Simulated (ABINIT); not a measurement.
A calculation with ABINIT 10.8.3 (patched build) of TiRh (native input, structure from a POSCAR):

Contents of run.abi:

```
# Pseudopotentials
pp_dirpath "./"
pseudos "Rh.GGA_PBE-JTH.xml, Ti.GGA_PBE-JTH.xml"

# Structure
structure "poscar:POSCAR"
natom 2

# Plane-wave basis
ecut 16.0
pawecutdg 32.0

# k points
kptopt 1
ngkpt 9 9 8
nshiftk 1
shiftk 0.0 0.0 0.0

# Exchange and correlation
ixc 11

# Bands and occupations
nband 19
occopt 3
tsmear 0.00183747

# SCF cycle
nstep 100
tolvrs 1.0e-9

# Output
iomode 3
prtwf 0
prtden 0
prteig 0
prtebands 0
enunit 1
```

Contents of POSCAR:

```
TiRh
1.0
    2.9880000000      0.0000000000      0.0000000000
    0.0000000000      2.9880000000      0.0000000000
    0.0000000000      0.0000000000      3.3500000000
Rh Ti
1 1
Direct
    0.0000000000      0.0000000000      0.0000000000  Rh
    0.5000000000      0.5000000000      0.5000000000  Ti
```

Potentials or basis: JTH PAW PBE v2.0.

Run with:

```sh
$ abinit run.abi > log 2>&1
```

Problem. Write the same calculation in another form: ASE script, Cartesian positions.

Solution. As run:

Contents of run.py:

```python
import json, os
import numpy as np
from ase.units import GPa
from ase.calculators.abinit import Abinit, AbinitProfile
from ase.io import read

atoms = read('TiRh.xyz')

profile = AbinitProfile(command='abinit', pp_paths=[os.path.abspath('pseudos')])
params = dict(
    pps='pawxml', xc='PBE',
    ecut=435.3822,
    pawecutdg=870.7644,
    kptopt=1,
    ngkpt=[9, 9, 8],
    nshiftk=1,
    shiftk=[0.0, 0.0, 0.0],
    ixc=11,
    nband=19,
    occopt=3,
    tsmear=0.05,
    nstep=100,
    tolvrs=1e-09,
    prtwf=0,
    prtden=0,
)

atoms.calc = Abinit(profile=profile, directory='run', **params)
energy = atoms.get_potential_energy()
forces = atoms.get_forces()
stress = atoms.get_stress()
print(f'energy {energy:.6f} eV')
print('forces (eV/A)')
print(np.round(forces, 5))
print('stress (GPa, Voigt, tension positive)', np.round(stress / GPa, 4))
json.dump(dict(energy=energy, forces=forces.tolist(), stress=stress.tolist(), cell=atoms.cell.tolist(), frac=atoms.get_scaled_positions(wrap=False).tolist()), open('results.json', 'w'))
```

Contents of TiRh.xyz:

```xyz
2
Lattice="2.9880000000 0.0000000000 0.0000000000 0.0000000000 2.9880000000 0.0000000000 0.0000000000 0.0000000000 3.3500000000" Properties=species:S:1:pos:R:3 pbc="T T T"
Rh     0.0000000000      0.0000000000      0.0000000000
Ti     1.4940000000      1.4940000000      1.6750000000
```

Potentials or basis: JTH PAW PBE v2.0.

Launch:

```console
$ python run.py
```

Both were run:

|  | native input, structure from a POSCAR | ASE script, Cartesian positions |
| --- | --- | --- |
| Pressure | 0.6 GPa | 0.6 GPa |
| Band gap on the k mesh | none (metal or under the smearing width) | none (metal or under the smearing width) |
| Valence electrons inside the program's atomic spheres | Rh 14.94; Ti 10.16 | Rh 14.94; Ti 10.16 |

Keys that steer only the numerical path or the files written may differ.

Two timed runs behind this (PBE single point; inputs of 2 atoms) took 56 s of wall time each, on one thread of Arm Neoverse V1. The hosts were shared, so the times are rough.
